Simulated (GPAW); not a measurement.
# YSb (Fm-3m) in GPAW: a series of runs

Runs on YSb. Level: PBE. Tasks: single point.

Program: GPAW 26.7.0. These are calculated values, not measurements. Logs are shortened: lines on timing, memory, paths and dates and some standing lists are left out, and cuts for length are marked. The log counts tension as positive stress, the text compression.

**1. The structure**

Symmetry: Fm-3m, No. 225, cubic system. The conventional cell has a = 6.190 Å, b = 6.190 Å, c = 6.190 Å, α = 90.00°, β = 90.00°, γ = 90.00°. Sb (site symmetry m-3m) has 6 Y at 3.10 Å as nearest neighbours. Y (site symmetry m-3m) is surrounded by 6 Sb at 3.10 Å.

**2. Single point, PBE**

The input, run.py:

```python
from ase import Atoms
from ase.dft.bandgap import bandgap
from ase.io import write
from ase.units import Bohr, GPa
from gpaw import GPAW, PW
from gpaw.elf import elf_from_dft_calculation

atoms = Atoms(['Sb', 'Y'],
              cell=[[0.0, 3.095, 3.095],
                    [3.095, 0.0, 3.095],
                    [3.095, 3.095, 0.0]],
              scaled_positions=[[0.0, 0.0, 0.0],
                                [0.5, 0.5, 0.5]],
              pbc=True)

calc = GPAW(mode=PW(600),
            xc='PBE',
            kpts={'size': (8, 8, 8), 'gamma': True},
            occupations={'name': 'methfessel-paxton', 'order': 0, 'width': 0.025},
            nbands=24,
            convergence={'density': 1e-05, 'energy': 1e-05},
            maxiter=150,
            txt='gpaw.txt')
atoms.calc = calc
energy = atoms.get_potential_energy()
forces = atoms.get_forces()
stress = atoms.get_stress()
calc.write('gs.gpw')
write('result.traj', atoms)
print(f'Energy: {energy:.6f} eV')
print('Forces (eV/A):')
print(forces.round(4))
print('Stress (GPa):', (stress / GPa).round(3))
print('Fermi level:', round(calc.get_fermi_level(), 4), 'eV')
print(f'Gap: {bandgap(calc)[0]:.4f} eV, direct: {bandgap(calc, direct=True)[0]:.4f} eV')

# fields on the real-space grid
write('density.cube', atoms, data=calc.get_pseudo_density() * Bohr**3)
write('potential.cube', atoms, data=calc.get_electrostatic_potential())
write('elf.cube', atoms, data=elf_from_dft_calculation(calc).data)
```

Potentials or basis: GPAW PAW data sets (gpaw-data 1.2.1), pw.

The run is started by

```bash
$ OMP_NUM_THREADS=1 python run.py
```

gpaw.txt:

```text
__  _  _
 | _ |_)|_||  |
 |__||  | ||/\| - 26.7.0

Input parameters:
  mode=PW(ecut=600.0),
  convergence={'density': 1e-05, 'energy': 1e-05},
  kpts=MonkhorstPack(size=(8, 8, 8), gamma=True),
  maxiter=150,
  nbands=24,
  occupations=Occupations(name='methfessel-paxton', order=0, width=0.025),
  xc=XC(name='PBE')

Diagonalizing LCAO Hamiltonian
Converting LCAO to pw mode

                Y

       Sb

Atoms  # Å, Bohr magnetons
|   | symbol |        x |        y |        z |    initial magnetic moments |
|---|--------|----------|----------|----------|-----------------------------|
| 0 |     Sb | 0.000000 | 0.000000 | 0.000000 | ( 0.0000,  0.0000,  0.0000) |
| 1 |      Y | 3.095000 | 3.095000 | 3.095000 | ( 0.0000,  0.0000,  0.0000) |

Unit cell  # Å
| periodic |        x |        y |        z |  lengths |    angles |
|----------|----------|----------|----------|----------|-----------|
|      yes | 0.000000 | 3.095000 | 3.095000 | 4.376991 | 60.000000 |
|      yes | 3.095000 | 0.000000 | 3.095000 | 4.376991 | 60.000000 |
|      yes | 3.095000 | 3.095000 | 0.000000 | 4.376991 | 60.000000 |

Number of symmetries: 48
Symmetry operations  # r_c * U_cc + t_c -> r_c
|    | kind |            matrix            |
|----|------|------------------------------|
|  0 |  σ   |  1, 0, 0,  1, 0,-1,  1,-1, 0 |
|  1 |  C2  |  1, 0, 0,  1,-1, 0,  1, 0,-1 |
|  2 |  E   |  1, 0, 0,  0, 1, 0,  0, 0, 1 |
|  3 |  σ   |  1, 0, 0,  0, 0, 1,  0, 1, 0 |
|  4 |  C4  |  1, 0,-1,  1, 0, 0,  1,-1, 0 |
|  5 |  S6  |  1, 0,-1,  1,-1, 0,  1, 0, 0 |
|  6 |  σ   |  1, 0,-1,  0, 1,-1,  0, 0,-1 |
|  7 |  C3  |  1, 0,-1,  0, 0,-1,  0, 1,-1 |
|  8 |  S6  |  1,-1, 0,  1, 0, 0,  1, 0,-1 |
|  9 |  C4  |  1,-1, 0,  1, 0,-1,  1, 0, 0 |
| 10 |  C3  |  1,-1, 0,  0,-1, 1,  0,-1, 0 |
| 11 |  σ   |  1,-1, 0,  0,-1, 0,  0,-1, 1 |
| 12 |  σ   |  0, 1, 0,  1, 0, 0,  0, 0, 1 |
| 13 |  C4  |  0, 1, 0,  0, 1,-1, -1, 1, 0 |
| 14 |  C3  |  0, 1, 0,  0, 0, 1,  1, 0, 0 |
| 15 |  S6  |  0, 1, 0, -1, 1, 0,  0, 1,-1 |
| 16 |  C2  |  0, 1,-1,  1, 0,-1,  0, 0,-1 |
| 17 |  σ   |  0, 1,-1,  0, 1, 0, -1, 1, 0 |
| 18 |  S4  |  0, 1,-1,  0, 0,-1,  1, 0,-1 |
| 19 |  C4  |  0, 1,-1, -1, 1, 0,  0, 1, 0 |
| 20 |  C3  |  0, 0, 1,  1, 0, 0,  0, 1, 0 |
| 21 |  σ   |  0, 0, 1,  0, 1, 0,  1, 0, 0 |
| 22 |  S6  |  0, 0, 1,  0,-1, 1, -1, 0, 1 |
| 23 |  C4  |  0, 0, 1, -1, 0, 1,  0,-1, 1 |
| 24 |  S4  |  0, 0,-1,  1, 0,-1,  0, 1,-1 |
| 25 |  C3  |  0, 0,-1,  0, 1,-1,  1, 0,-1 |
| 26 |  C2  |  0, 0,-1,  0,-1, 0, -1, 0, 0 |
| 27 |  S6  |  0, 0,-1, -1, 0, 0,  0,-1, 0 |
| 28 |  S4  |  0,-1, 1,  1,-1, 0,  0,-1, 0 |
| 29 |  C4  |  0,-1, 1,  0, 0, 1, -1, 0, 1 |
| 30 |  C2  |  0,-1, 1,  0,-1, 0,  1,-1, 0 |
| 31 |  σ   |  0,-1, 1, -1, 0, 1,  0, 0, 1 |
| 32 |  C3  |  0,-1, 0,  1,-1, 0,  0,-1, 1 |
| 33 |  S6  |  0,-1, 0,  0, 0,-1, -1, 0, 0 |
| 34 |  S4  |  0,-1, 0,  0,-1, 1,  1,-1, 0 |
| 35 |  C2  |  0,-1, 0, -1, 0, 0,  0, 0,-1 |
| 36 |  C2  | -1, 1, 0,  0, 1, 0,  0, 1,-1 |
| 37 |  S6  | -1, 1, 0,  0, 1,-1,  0, 1, 0 |
| 38 |  S4  | -1, 1, 0, -1, 0, 1, -1, 0, 0 |
| 39 |  C3  | -1, 1, 0, -1, 0, 0, -1, 0, 1 |
| 40 |  S6  | -1, 0, 1,  0, 0, 1,  0,-1, 1 |
| 41 |  C2  | -1, 0, 1,  0,-1, 1,  0, 0, 1 |
| 42 |  C3  | -1, 0, 1, -1, 1, 0, -1, 0, 0 |
| 43 |  S4  | -1, 0, 1, -1, 0, 0, -1, 1, 0 |
| 44 |  C2  | -1, 0, 0,  0, 0,-1,  0,-1, 0 |
| 45 |  i   | -1, 0, 0,  0,-1, 0,  0, 0,-1 |
| 46 |  σ   | -1, 0, 0, -1, 1, 0, -1, 0, 1 |
| 47 |  C2  | -1, 0, 0, -1, 0, 1, -1, 1, 0 |

BZ-sampling:
  Number of BZ points: 512
  Number of IBZ points: 29

  Monkhorst-Pack size: [8, 8, 8]
  Monkhorst-Pack shift: [0.0625, 0.0625, 0.0625]

K-points  # in reciprocal-cell coordinates
|     |                                coordinates |     weight |
|-----|--------------------------------------------|------------|
|   0 | (  0.00000000,   0.00000000,   0.00000000) | 0.00195312 |
|   1 | (  0.12500000,   0.12500000,   0.00000000) | 0.01171875 |
|   2 | (  0.12500000,   0.12500000,   0.12500000) | 0.01562500 |
|   3 | (  0.25000000,   0.12500000,   0.12500000) | 0.02343750 |
|   4 | (  0.25000000,   0.25000000,   0.00000000) | 0.01171875 |
|   5 | (  0.25000000,   0.25000000,   0.12500000) | 0.04687500 |
|   6 | (  0.25000000,   0.25000000,   0.25000000) | 0.01562500 |
|   7 | (  0.37500000,   0.25000000,  -0.37500000) | 0.04687500 |
|   8 | (  0.37500000,   0.25000000,   0.12500000) | 0.04687500 |
|   9 | (  0.37500000,   0.25000000,   0.25000000) | 0.04687500 |
| ... |                                            |            |
|  28 | (  0.50000000,   0.50000000,   0.50000000) | 0.00781250 |

Plane wave coefficients: 2006
Cutoff: 600.0 eV

Spin-components: 1 (collinear spins)
Bands:           24
Projectors:      12
Spin-degeneracy: 2
Datatype:        complex128

Parallelization:
  kpt:    1
  domain: 1
  band:   1

Density:
  Valence electrons: 26.0
  Components: 1
  Grid points: [25 25 25]
  Charge: 0.0  # |e|

Potential:
  Grid points: [25 25 25]

species:
  Sb:
    name:    Antimony
    Z:       51.0
    valence: 15
    core:    36
    charge:  0.0  # [|e|]
    compensation charges:
      type: gauss
      rc: 0.36  # [Å]
      lmax: 2
    cutoffs:
      filter: 2.23  # [Å]
      core: 2.23  # [Å]
    projectors
    | kind |    occ | energy [eV] | rcut [Å] |
    |------|--------|-------------|----------|
    |   5s |  2.000 |     -12.815 |    1.154 |
    |   5p |  3.000 |      -4.830 |    1.233 |
    |   4d | 10.000 |     -33.514 |    1.196 |
    |    s |        |      14.396 |    1.154 |
    |    p |        |      22.381 |    1.233 |
    |    d |        |      -6.303 |    1.196 |

    Using partial waves for Sb as LCAO basis

  Y:
    name:    Yttrium
    Z:       39.0
    valence: 11
    core:    28
    charge:  0.0  # [|e|]
    compensation charges:
      type: gauss
      rc: 0.40  # [Å]
      lmax: 2
    cutoffs:
      filter: 2.39  # [Å]
      core: 1.70  # [Å]
    projectors
    | kind |    occ | energy [eV] | rcut [Å] |
    |------|--------|-------------|----------|
    |   4s |  2.000 |     -47.973 |    1.328 |
    |   5s |  2.000 |      -4.101 |    1.328 |
    |   4p |  6.000 |     -27.921 |    1.318 |
    |   5p |  0.000 |      -1.441 |    1.318 |
    |   4d |  1.000 |      -2.517 |    1.286 |
    |    d |        |      24.695 |    1.286 |

    Using partial waves for Y as LCAO basis

Reference energy: -268372.942181  # eV

eigensolver:
  PPCG
  Converge bands: occupied
  niter=2

density mixing:
  MSR1-Mixer
  Pratt-step length: 0.05
  Maximum mixing coefficient: 0.75
  Old densities: 10
  SVD Regularization: 0.005
  Good broyden scale: 1.0
  Trust region scale: 1.0
  Backstep threshold: 4.0
  History deletion threshold: 6.0
  Fourier metric: weight=20.0, sigma=0.015

occupation numbers:
  Methfessel-Paxton:
    width: 0.0250  # eV
    order: 0

poisson solver:
  ecut: 4800.0  # eV

xc functional:
  name: PBE with 2 nearest neighbor stencil

convergence criteria:
- Maximum integral of absolute [dens]ity change: 1e-05 electrons / valence electron
- Maximum [total energy] change in last 3 cyles: 1e-05 eV / valence electron
- Maximum integral of absolute [eigenst]ate change: 4e-08 eV^2 / valence electron
maximum number of iterations: 150

SCF iterations
|iter     | |      energy | eigst |  dens |
|---------|-|-------------|-------|-------|
|iter:   1| |  -11.629774 | +0.09 |       |
|iter:   2| |  -11.595709 | -2.34 | -1.33 |
|iter:   3| |  -11.482290 | -2.27 | -1.37 |
|iter:   4| |  -11.490752 | -3.29 | -1.88 |
|iter:   5| |  -11.492889 | -3.84 | -2.29 |
|iter:   6| |  -11.492912 | -5.40 | -3.19 |
|iter:   7| |  -11.492915c| -6.31 | -3.85 |
|iter:   8| |  -11.492915c| -7.82c| -4.73 |
|iter:   9| |  -11.492916c| -7.89c| -5.23c|

Converged in 9 steps
Energy contributions relative to reference atoms: (reference = -268372.942181)

Energy contributions:
  Kinetic:           1.323230
  Coulomb:          -2.070067
  Zero:              0.022994
  External:          0.000000
  Xc:              -10.768907
  Entropy:          -0.000331
  Spinorbit:         0.000000
  ----------------------------
  Free energy:     -11.493081
  Extrapolated:    -11.492916

dipole moment: (-22.375322, -22.375322, -22.375322)  # |e|*Ang

Fermi level: 6.786
Eigenvalues  # (at kpt = [0.000, 0.000, 0.000])
| band index |      eig [eV] | occ [0-2] |
|------------|---------------|-----------|
|          0 |       -36.093 |     2.000 |
|        ... |               |           |
|          2 |       -21.172 |     2.000 |
|          3 |       -21.146 |     2.000 |
|          4 |       -21.146 |     2.000 |
|          5 |       -21.146 |     2.000 |
|          6 |       -16.069 |     2.000 |
|          7 |       -16.069 |     2.000 |
[... 8 lines left out ...]
|         16 |         8.508 |     0.000 |
|         17 |         8.508 |     0.000 |
|        ... |               |           |
|         23 |        18.463 |     0.000 |

No gap
No difference between direct/indirect transitions

Forces  # eV/Ang
|        x |       y |       z |
|----------|---------|---------|
| -0.00000 | 0.00000 | 0.00000 |  # Sb   0
| -0.00000 | 0.00000 | 0.00000 |  # Y    1

Stress tensor  # eV/Ang^3
|         x |         y |         z |
|-----------|-----------|-----------|
| -0.001468 |  0.000000 |  0.000000 |
|  0.000000 | -0.001468 | -0.000000 |
|  0.000000 | -0.000000 | -0.001468 |

# Writing to gs.gpw (mode='')
```

Wall time 19 s (1 thread of Arm Neoverse V2, shared host); peak memory 0.18 GiB.

What came out:

- Free energy: -11.4931 eV
- Pressure: 0.2 GPa
- Band gap on the k mesh: none (metal or under the smearing width)

**3. Single point, PBE**

The input, run.py:

```python
from ase.dft.bandgap import bandgap
from ase.io import read, write
from ase.units import GPa
from gpaw import GPAW, PW

atoms = read('YSb.xyz')

calc = GPAW(mode=PW(600),
            xc='PBE',
            kpts={'size': (8, 8, 8), 'gamma': True},
            occupations={'name': 'methfessel-paxton', 'order': 0, 'width': 0.026000000000000002},
            nbands=24,
            convergence={'density': 1e-05, 'energy': 1e-05},
            maxiter=150,
            txt='gpaw.txt')
atoms.calc = calc
energy = atoms.get_potential_energy()
forces = atoms.get_forces()
stress = atoms.get_stress()
calc.write('gs.gpw')
write('result.traj', atoms)
print(f'Energy: {energy:.6f} eV')
print('Forces (eV/A):')
print(forces.round(4))
print('Stress (GPa):', (stress / GPa).round(3))
print('Fermi level:', round(calc.get_fermi_level(), 4), 'eV')
print(f'Gap: {bandgap(calc)[0]:.4f} eV, direct: {bandgap(calc, direct=True)[0]:.4f} eV')
```

The input, YSb.xyz:

```xyz
2
Lattice="0.0000000000 3.0950000000 3.0950000000 3.0950000000 0.0000000000 3.0950000000 3.0950000000 3.0950000000 0.0000000000" Properties=species:S:1:pos:R:3 pbc="T T T"
Sb     0.0000000000      0.0000000000      0.0000000000
Y      3.0950000000      3.0950000000      3.0950000000
```

Potentials or basis: GPAW PAW data sets (gpaw-data 1.2.1), pw.

The run is started by

```bash
$ OMP_NUM_THREADS=1 python run.py
```

gpaw.txt:

```text
__  _  _
 | _ |_)|_||  |
 |__||  | ||/\| - 26.7.0

Input parameters:
  mode=PW(ecut=600.0),
  convergence={'density': 1e-05, 'energy': 1e-05},
  kpts=MonkhorstPack(size=(8, 8, 8), gamma=True),
  maxiter=150,
  nbands=24,
  occupations=Occupations(name='methfessel-paxton', order=0, width=0.026000000000000002),
  xc=XC(name='PBE')

Diagonalizing LCAO Hamiltonian
Converting LCAO to pw mode

                Y

       Sb

Atoms  # Å, Bohr magnetons
|   | symbol |        x |        y |        z |    initial magnetic moments |
|---|--------|----------|----------|----------|-----------------------------|
| 0 |     Sb | 0.000000 | 0.000000 | 0.000000 | ( 0.0000,  0.0000,  0.0000) |
| 1 |      Y | 3.095000 | 3.095000 | 3.095000 | ( 0.0000,  0.0000,  0.0000) |

Unit cell  # Å
| periodic |        x |        y |        z |  lengths |    angles |
|----------|----------|----------|----------|----------|-----------|
|      yes | 0.000000 | 3.095000 | 3.095000 | 4.376991 | 60.000000 |
|      yes | 3.095000 | 0.000000 | 3.095000 | 4.376991 | 60.000000 |
|      yes | 3.095000 | 3.095000 | 0.000000 | 4.376991 | 60.000000 |

Number of symmetries: 48
Symmetry operations  # r_c * U_cc + t_c -> r_c
|    | kind |            matrix            |
|----|------|------------------------------|
|  0 |  σ   |  1, 0, 0,  1, 0,-1,  1,-1, 0 |
|  1 |  C2  |  1, 0, 0,  1,-1, 0,  1, 0,-1 |
|  2 |  E   |  1, 0, 0,  0, 1, 0,  0, 0, 1 |
|  3 |  σ   |  1, 0, 0,  0, 0, 1,  0, 1, 0 |
|  4 |  C4  |  1, 0,-1,  1, 0, 0,  1,-1, 0 |
|  5 |  S6  |  1, 0,-1,  1,-1, 0,  1, 0, 0 |
|  6 |  σ   |  1, 0,-1,  0, 1,-1,  0, 0,-1 |
|  7 |  C3  |  1, 0,-1,  0, 0,-1,  0, 1,-1 |
|  8 |  S6  |  1,-1, 0,  1, 0, 0,  1, 0,-1 |
|  9 |  C4  |  1,-1, 0,  1, 0,-1,  1, 0, 0 |
| 10 |  C3  |  1,-1, 0,  0,-1, 1,  0,-1, 0 |
| 11 |  σ   |  1,-1, 0,  0,-1, 0,  0,-1, 1 |
| 12 |  σ   |  0, 1, 0,  1, 0, 0,  0, 0, 1 |
| 13 |  C4  |  0, 1, 0,  0, 1,-1, -1, 1, 0 |
| 14 |  C3  |  0, 1, 0,  0, 0, 1,  1, 0, 0 |
| 15 |  S6  |  0, 1, 0, -1, 1, 0,  0, 1,-1 |
| 16 |  C2  |  0, 1,-1,  1, 0,-1,  0, 0,-1 |
| 17 |  σ   |  0, 1,-1,  0, 1, 0, -1, 1, 0 |
| 18 |  S4  |  0, 1,-1,  0, 0,-1,  1, 0,-1 |
| 19 |  C4  |  0, 1,-1, -1, 1, 0,  0, 1, 0 |
| 20 |  C3  |  0, 0, 1,  1, 0, 0,  0, 1, 0 |
| 21 |  σ   |  0, 0, 1,  0, 1, 0,  1, 0, 0 |
| 22 |  S6  |  0, 0, 1,  0,-1, 1, -1, 0, 1 |
| 23 |  C4  |  0, 0, 1, -1, 0, 1,  0,-1, 1 |
| 24 |  S4  |  0, 0,-1,  1, 0,-1,  0, 1,-1 |
| 25 |  C3  |  0, 0,-1,  0, 1,-1,  1, 0,-1 |
| 26 |  C2  |  0, 0,-1,  0,-1, 0, -1, 0, 0 |
| 27 |  S6  |  0, 0,-1, -1, 0, 0,  0,-1, 0 |
| 28 |  S4  |  0,-1, 1,  1,-1, 0,  0,-1, 0 |
| 29 |  C4  |  0,-1, 1,  0, 0, 1, -1, 0, 1 |
| 30 |  C2  |  0,-1, 1,  0,-1, 0,  1,-1, 0 |
| 31 |  σ   |  0,-1, 1, -1, 0, 1,  0, 0, 1 |
| 32 |  C3  |  0,-1, 0,  1,-1, 0,  0,-1, 1 |
| 33 |  S6  |  0,-1, 0,  0, 0,-1, -1, 0, 0 |
| 34 |  S4  |  0,-1, 0,  0,-1, 1,  1,-1, 0 |
| 35 |  C2  |  0,-1, 0, -1, 0, 0,  0, 0,-1 |
[... 107 lines left out ...]

    Using partial waves for Y as LCAO basis

Reference energy: -268372.942181  # eV

eigensolver:
  PPCG
  Converge bands: occupied
  niter=2

density mixing:
  MSR1-Mixer
  Pratt-step length: 0.05
  Maximum mixing coefficient: 0.75
  Old densities: 10
  SVD Regularization: 0.005
  Good broyden scale: 1.0
  Trust region scale: 1.0
  Backstep threshold: 4.0
  History deletion threshold: 6.0
  Fourier metric: weight=20.0, sigma=0.015

occupation numbers:
  Methfessel-Paxton:
    width: 0.0260  # eV
    order: 0

poisson solver:
  ecut: 4800.0  # eV

xc functional:
  name: PBE with 2 nearest neighbor stencil

convergence criteria:
- Maximum integral of absolute [dens]ity change: 1e-05 electrons / valence electron
- Maximum [total energy] change in last 3 cyles: 1e-05 eV / valence electron
- Maximum integral of absolute [eigenst]ate change: 4e-08 eV^2 / valence electron
maximum number of iterations: 150

SCF iterations
|iter     | |      energy | eigst |  dens |
|---------|-|-------------|-------|-------|
|iter:   1| |  -11.629774 | +0.09 |       |
|iter:   2| |  -11.595727 | -2.34 | -1.33 |
|iter:   3| |  -11.482290 | -2.27 | -1.37 |
|iter:   4| |  -11.490760 | -3.29 | -1.88 |
|iter:   5| |  -11.492895 | -3.84 | -2.29 |
|iter:   6| |  -11.492919 | -5.39 | -3.18 |
|iter:   7| |  -11.492922c| -6.30 | -3.86 |
|iter:   8| |  -11.492922c| -7.82c| -4.73 |
|iter:   9| |  -11.492922c| -7.88c| -5.23c|

Converged in 9 steps
Energy contributions relative to reference atoms: (reference = -268372.942181)

Energy contributions:
  Kinetic:           1.323235
  Coulomb:          -2.070072
  Zero:              0.022994
  External:          0.000000
  Xc:              -10.768908
  Entropy:          -0.000344
  Spinorbit:         0.000000
  ----------------------------
  Free energy:     -11.493094
  Extrapolated:    -11.492922

dipole moment: (-22.375321, -22.375321, -22.375321)  # |e|*Ang

Fermi level: 6.786
Eigenvalues  # (at kpt = [0.000, 0.000, 0.000])
| band index |      eig [eV] | occ [0-2] |
|------------|---------------|-----------|
|          0 |       -36.093 |     2.000 |
|        ... |               |           |
|          2 |       -21.172 |     2.000 |
|          3 |       -21.146 |     2.000 |
|          4 |       -21.146 |     2.000 |
|          5 |       -21.146 |     2.000 |
|          6 |       -16.069 |     2.000 |
|          7 |       -16.069 |     2.000 |
[... 8 lines left out ...]
|         16 |         8.508 |     0.000 |
|         17 |         8.508 |     0.000 |
|        ... |               |           |
|         23 |        18.463 |     0.000 |

No gap
No difference between direct/indirect transitions

Forces  # eV/Ang
|        x |       y |        z |
|----------|---------|----------|
|  0.00000 | 0.00000 |  0.00000 |  # Sb   0
| -0.00000 | 0.00000 | -0.00000 |  # Y    1

Stress tensor  # eV/Ang^3
|         x |         y |         z |
|-----------|-----------|-----------|
| -0.001468 |  0.000000 |  0.000000 |
|  0.000000 | -0.001468 |  0.000000 |
|  0.000000 |  0.000000 | -0.001468 |

# Writing to gs.gpw (mode='')
```

It took 18 s on 1 thread of Arm Neoverse V2, shared host; peak memory 0.18 GiB.

What came out:

| Quantity | Value |
| --- | --- |
| Free energy | -11.4931 eV |
| Pressure | 0.2 GPa |
| Band gap on the k mesh | none (metal or under the smearing width) |

Spin-orbit coupling is left out, which matters for the levels of Sb.
